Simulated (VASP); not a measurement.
# ZrH (P1) in VASP: reference runs

How does ZrH come out in PBE? The cell is run as given.

All numbers are computed with VASP 6.6.1; they aren't measurements. Logs are shortened: lines on timing, memory, paths and dates and some standing lists are left out, and cuts for length are marked.

**1. The cell of the first run**

The typed cell holds 4 atoms: a = 3.288 Å, b = 3.417 Å, c = 5.770 Å, α = 76.70°, β = 73.45°, γ = 61.24°.

The cell comes from a database or a generator and needn't be the stable form of this composition.

**2. Single point, PBE (all atoms moved at random, sigma 0.15 Å a component)**

The input, INCAR:

```
SYSTEM = ZrH
PREC = Accurate ; ENCUT = 520
EDIFF = 1E-7 ; ISMEAR = -1
SIGMA = 0.05 ; LREAL = .False.
LASPH = .True. ; NELM = 80
ALGO = Normal ; ISIF = 2
LWAVE = .False. ; LCHARG = .False.
GGA = PE ; NBANDS = 21
```

The input, KPOINTS:

```
regular mesh
0
Gamma
  9 9 5
  0 0 0
```

The input, POSCAR:

```
ZrH
1.0
    0.0000000000     -3.2878160000      0.0000000000
    1.6439080000     -1.6439080000     -2.5043990000
    4.9317240000     -1.6439080000      2.5043990000
Zr H
2 2
Direct
    0.5739893500      0.4016634500      0.4686035500
    0.0186685200      0.0119228600      0.0172740100
    0.0687912100      0.1394218900      0.6153986400
    0.5885509200      0.6969918000      0.1487238000
```

Potentials or basis: VASP PAW PBE potentials, release 64 (Zr_sv, H).

Run with:

```
> cat potpaw_PBE.64/Zr_sv/POTCAR potpaw_PBE.64/H/POTCAR > POTCAR
> mpirun -np 1 vasp_std > vasp.out
```

OUTCAR:

```text
SYSTEM = ZrH
   PREC = Accurate
   ENCUT = 520
   EDIFF = 1E-7
   ISMEAR = -1
   LREAL = .False.
   LASPH = .True.
   NELM = 80
   ISIF = 2
   GGA = PE

 ion  position               nearest neighbor table
   1  0.574  0.402  0.469-   3 1.79   4 1.89   3 2.14   2 2.87   2 3.32   2 3.40   2 3.50   2 3.57
                             2 3.71
   2  0.019  0.012  0.017-   4 1.93   4 2.05   3 2.23   4 2.25   1 2.87   1 3.32   1 3.40   1 3.50
                             1 3.57   1 3.71
   3  0.069  0.139  0.615-   1 1.79   1 2.14   2 2.23
   4  0.589  0.697  0.149-   1 1.89   2 1.93   2 2.05   2 2.25

  LATTYP: Found a base centered monoclinic cell.
 ALAT       =     5.9914765671
 B/A-ratio  =     0.5487488707
 C/A-ratio  =     1.0000000000
 COS(beta)  =    -0.3977493538

  Lattice vectors:

 A1 = (   1.6439080000,  -1.6439080000,  -2.5043990000)
 A2 = (   1.6439080000,   1.6439080000,  -2.5043990000)
 A3 = (   3.2878160000,   0.0000000000,   5.0087980000)

Analysis of symmetry for initial positions (statically):
=====================================================================
 Subroutine PRICEL returns:
 Original cell was already a primitive cell.

 Routine SETGRP: Setting up the symmetry group for a
 base centered monoclinic supercell.

 Subroutine GETGRP returns: Found  1 space group operations
 (whereof  1 operations were pure point group operations)
 out of a pool of  4 trial point group operations.

The static configuration has the point symmetry C_1 .

Analysis of symmetry for dynamics (positions and initial velocities):
=====================================================================
 Subroutine PRICEL returns:
 Original cell was already a primitive cell.

 Routine SETGRP: Setting up the symmetry group for a
 base centered monoclinic supercell.

 Subroutine GETGRP returns: Found  1 space group operations
 (whereof  1 operations were pure point group operations)
 out of a pool of  4 trial point group operations.

The dynamic configuration has the point symmetry C_1 .

 Subroutine INISYM returns: Found  1 space group operations
 (whereof  1 operations are pure point group operations),
 and found     1 'primitive' translations

----------------------------------------------------------------------------------------

                                     Primitive cell

  volume of cell :      54.1438

  direct lattice vectors                    reciprocal lattice vectors
     0.000000000 -3.287816000  0.000000000    -0.152076637 -0.304153274  0.099824349
     1.643908000 -1.643908000 -2.504399000     0.152076637  0.000000000 -0.299473047
     4.931724000 -1.643908000  2.504399000     0.152076637  0.000000000  0.099824349

  length of vectors
     3.287816000  3.417145209  5.770298907     0.354402904  0.335874098  0.181912628

  position of ions in fractional coordinates (direct lattice)
     0.573989350  0.401663450  0.468603550
     0.018668520  0.011922860  0.017274010
     0.068791210  0.139421890  0.615398640
     0.588550920  0.696991800  0.148723800

  ion indices of the primitive-cell ions
   primitive index   ion index
                 1           1
                 2           2
                 3           3
                 4           4

----------------------------------------------------------------------------------------

 KPOINTS: regular mesh

Automatic generation of k-mesh.
 Grid dimensions read from file:
 generate k-points for:    9    9    5

 Generating k-lattice:

  Cartesian coordinates                     Fractional coordinates (reciprocal lattice)
    -0.016897404 -0.033794808  0.011091594     0.111111111 -0.000000000  0.000000000
     0.016897404  0.000000000 -0.033274783     0.000000000  0.111111111 -0.000000000
     0.030415327  0.000000000  0.019964870     0.000000000 -0.000000000  0.200000000

  Length of vectors
     0.039378100  0.037319344  0.036382526

  Shift w.r.t. Gamma in fractional coordinates (k-lattice)
     0.000000000  0.000000000  0.000000000

 -----------------------------------------------------------------------------
|                                                                             |
|           W    W    AA    RRRRR   N    N  II  N    N   GGGG   !!!           |
|           W    W   A  A   R    R  NN   N  II  NN   N  G    G  !!!           |
|           W    W  A    A  R    R  N N  N  II  N N  N  G       !!!           |
|           W WW W  AAAAAA  RRRRR   N  N N  II  N  N N  G  GGG   !            |
|           WW  WW  A    A  R   R   N   NN  II  N   NN  G    G                |
|           W    W  A    A  R    R  N    N  II  N    N   GGGG   !!!           |
|                                                                             |
|     Your reciprocal lattice and k-lattice belong to different lattice       |
|     classes:                                                                |
|                                                                             |
|        The reciprocal lattice is base-centered monoclinic,                  |
|        whereas your k-lattice is triclinic.                                 |
|                                                                             |
|     Results are often still useful ...                                      |
|                                                                             |
 -----------------------------------------------------------------------------

 WARNING: IBZKPT: internal override: KBLOWUP is changed to .FALSE.
      ... skipping the blow-up phase ...

 Subroutine IBZKPT returns following result:
 ===========================================

 Found    203 irreducible k-points:

 Following reciprocal coordinates:
            Coordinates               Weight
  0.000000  0.000000  0.000000      1.000000
  0.111111 -0.000000 -0.000000      2.000000
  0.222222  0.000000  0.000000      2.000000
  0.333333  0.000000 -0.000000      2.000000
  0.444444  0.000000  0.000000      2.000000
  0.000000  0.111111  0.000000      2.000000
[... 16 lines left out ...]
 -0.111111  0.222222  0.000000      2.000000
  0.000000  0.333333 -0.000000      2.000000
 [... further k-points ...]
   k-points           NKPTS =    203   k-points in BZ     NKDIM =    203   number of bands    NBANDS=     21
   number of dos      NEDOS =    301   number of ions     NIONS =      4
   total plane-waves  NPLWV =  32256
   dimension x,y,z NGX =    24 NGY =   28 NGZ =   48
   dimension x,y,z NGXF=    48 NGYF=   56 NGZF=   96
   ions per type =               2   2
   NGX,Y,Z   is equivalent  to a cutoff of  12.14, 13.62, 13.83 a.u.
   NGXF,Y,Z  is equivalent  to a cutoff of  24.27, 27.24, 27.66 a.u.
 SYSTEM =  ZrH
   PREC   = accura    normal or accurate (medium, high low for compatibility)
   ISTART =      0    job   : 0-new  1-cont  2-samecut
   ICHARG =      2    charge: 1-file 2-atom 10-const
   ISPIN  =      1    spin polarized calculation?
   LNONCOLLINEAR =      F non collinear calculations
   LSORBIT =      F    spin-orbit coupling
   LASPH  =      T    aspherical Exc in radial PAW
   ENCUT  =  520.0 eV  38.22 Ry    6.18 a.u.   6.11  6.35 10.73*2*pi/ulx,y,z
   NELM   =     80;   NELMIN=  2; NELMDL= -5     # of ELM steps
   EDIFF  = 0.1E-06   stopping-criterion for ELM
   LREAL  =      F    real-space projection
   EDIFFG = 0.1E-05   stopping-criterion for IOM
   NSW    =      0    number of steps for IOM
   IBRION =     -1    ionic relax: 0-MD 1-quasi-New 2-CG
   NFREE  =      0    steps in history (QN), initial steepest desc. (CG)
   ISIF   =      2    stress and relaxation
   ISYM   =      2    0-nonsym 1-usesym 2-fastsym
   POTIM  = 0.5000    time-step for ionic-motion
   TEBEG  =    0.0;   TEEND  =   0.0 temperature during run
   PSTRESS=    0.0 pullay stress
   NELECT =      26.0000    total number of electrons
   NUPDOWN=      -1.0000    fix difference up-down
   EMIN   =  10.00;   EMAX   =-10.00  energy-range for DOS
   EFERMI =   0.00;   METHOD = LEGACY
   ISMEAR =    -1;   SIGMA  =   0.05  broadening in eV -4-tet -1-fermi 0-gaus
   EFERMI_NEDOS =   21; number of points for ismear=-14 and -15
   IALGO  =     38    algorithm
   IMIX   =      4    mixing-type and parameters
     AMIX     =   0.40;   BMIX     =  1.00
     AMIX_MAG =   1.60;   BMIX_MAG =  1.00
  volume/ion in A,a.u.               =      13.54        91.35
  Fermi-wavevector in a.u.,A,eV,Ry     =   1.281985  2.422601 22.360995  1.643487
  Thomas-Fermi vector in A             =   2.414323
   LORBIT       =      0    0 simple, 1 ext, 2 COOP (PROOUT), +10 PAW based schemes
   GGA     = PE    functional components
   LHFCALC =     F    Hartree Fock is set to
   AEXX    =    0.0000 exact exchange contribution
   IVDW    =     0    specifies the selected vdW correction
   LEPSILON=     F    determine dielectric tensor
   LRPA    =     F    only Hartree local field effects (RPA)
 non-spin polarized calculation
  energy-cutoff  :      520.00
  volume of cell :       54.14
 maximum number of plane-waves:      1472
   NGX = 13   NGY = 13   NGZ = 21

 number of electron      26.0000000 magnetization

 Free energy of the ion-electron system (eV)
  ---------------------------------------------------
  ext. energy  EPLUGINS =         0.00000000
  ---------------------------------------------------
  free energy    TOTEN  =       -24.39082560 eV

  energy without entropy =      -24.36853820  energy(sigma->0) =      -24.37968190

 E-fermi :   7.6329     XC(G=0): -10.8147

 val. band max:        7.6295739325   @ k =   0.0000   0.4444  -0.0000
 cond. band min:       7.6344908998   @ k =  -0.3333  -0.2222   0.2000
 fundamental gap:      0.0049169672
 Fermi energy:         7.6328582177

 k-point     1 :       0.0000    0.0000    0.0000
  band No.  band energies     occupation
      1     -41.2405      2.00000
      2     -41.0144      2.00000
      3     -19.6939      2.00000
      4     -19.0784      2.00000
      5     -18.9695      2.00000
      6     -18.8982      2.00000
[... 13 lines left out ...]
     20      11.4037      0.00000
     21      13.3779      0.00000
[... 529 lines left out ...]
 k-point    24 :       0.0000    0.3333   -0.0000
  band No.  band energies     occupation
      1     -41.1960      2.00000
      2     -40.9935      2.00000
      3     -19.6108      2.00000
      4     -19.3692      2.00000
      5     -19.1464      2.00000
      6     -19.0436      2.00000
[... 13 lines left out ...]
     20      13.3220      0.00000
     21      14.6288      0.00000

 [... further k-points ...]

------------------------ aborting loop because EDIFF is reached ----------------------------------------

  FORCE on cell =-STRESS in cart. coord.  units (eV):
  Direction    XX          YY          ZZ          XY          YZ          ZX
  --------------------------------------------------------------------------------------
  -------------------------------------------------------------------------------------
  Total        0.4584303      1.9911474      0.6424970     -0.4362700     -2.1430690      1.1817470
  in kB       13.5654856     58.9203688     19.0122349    -12.9097368    -63.4159074     34.9692706
  external PRESSURE =      30.4993631 kB  Pullay stress =       0.0000000 kB

 VOLUME and BASIS-vectors are now :
 -----------------------------------------------------------------------------
  energy-cutoff  :      520.00
  volume of cell :       54.14
      direct lattice vectors                 reciprocal lattice vectors
     0.000000000 -3.287816000  0.000000000    -0.152076637 -0.304153274  0.099824349
     1.643908000 -1.643908000 -2.504399000     0.152076637  0.000000000 -0.299473047
     4.931724000 -1.643908000  2.504399000     0.152076637  0.000000000  0.099824349

 POSITION                                       TOTAL-FORCE (eV/Angst)
 -----------------------------------------------------------------------------------
      2.97132     -3.31781      0.16764         1.852838      1.748700     -0.088440
      0.10479     -0.10938      0.01340        -1.153473      0.575667     -1.025329
      3.26417     -1.46703      1.19204         0.209399     -1.870525      1.245648
      1.87926     -3.32533     -1.37308        -0.908764     -0.453843     -0.131879
 -----------------------------------------------------------------------------------
    total drift:                               -0.000092     -0.000074     -0.000008

  FREE ENERGIE OF THE ION-ELECTRON SYSTEM (eV)
  ---------------------------------------------------
  free  energy   TOTEN  =       -24.3908255957 eV

  energy  without entropy=      -24.3685382015  energy(sigma->0) =      -24.37968190
```

Run time: 75 s. Hardware: 1 thread of Intel Xeon 6975P-C (Granite Rapids), shared host; peak memory 0.32 GiB.

Results:

- Free energy: -24.3908 eV
- Pressure: 3.0 GPa
- Largest force: 2.549 eV/Å
- Band gap on the k mesh: none (metal or under the smearing width)

Forces in eV/Å, atoms in the order of the input:
```
Zr   1.853  1.749 -0.088
Zr  -1.153  0.576 -1.025
H    0.209 -1.871  1.246
H   -0.909 -0.454 -0.132
```

Stress tensor (GPa, compression positive):
```
 1.36 -1.29  3.50
-1.29  5.89 -6.34
 3.50 -6.34  1.90
```

Caveat: forces of over 1 eV/Å show positions far from the minimum, so gaps and moduli don't describe the material at rest.
